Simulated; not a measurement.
## LiNbO$_{3}$: energy along a strain

LiNbO$_{3}$, R-3c, a = 5.185 Å, c = 13.688 Å. This isn't the usual stable structure of the compound. The program: r2SCAN, PAW, 500 eV, Γ-centred 6×6×6 mesh on 10 atoms, Gaussian smearing 0.05 eV; no spin polarisation. Cell vectors (Å): 2.592 1.497 4.563; -2.592 1.497 4.563; 0.000 -2.993 4.563. The cell is strained by x per cent times the pattern (0 0 0 0 0 1) in the order xx yy zz yz xz xy (engineering shears), with fractional coordinates held. y is the free energy over the start, V0 = 10.622 Å³/atom. Symmetry makes y even in x.

```tsv
x (%)	y (meV/atom)
-6.00	?
-3.00	3.67
0.00	0.00
0.75	0.23
1.50	0.91
2.25	2.06
3.75	5.73
4.50	8.26
5.25	11.25
```

Fit y = c2 x² + c4 x⁴ to the other rows, get the stiffness along the pattern, and predict the missing energy.

Least squares on the rows shown. y = 0.4070 x² + 4.433×10⁻⁵ x⁴. The clamped-ion stiffness p·C·p = 2 × 4.070 eV × 160.2 / 10.622 Å³ = 123 GPa, which is C66 in these axes. At x = -6.00 the fit asked for gives 14.71 meV/atom. The run gave 14.70 meV/atom, so the fit is 0.01 meV/atom too high, a small miss on the scale of the series.

Cost: 9 runs of about 4.9 core-minutes in all, on Intel Xeon Platinum 8488C (Sapphire Rapids) (shared hosts).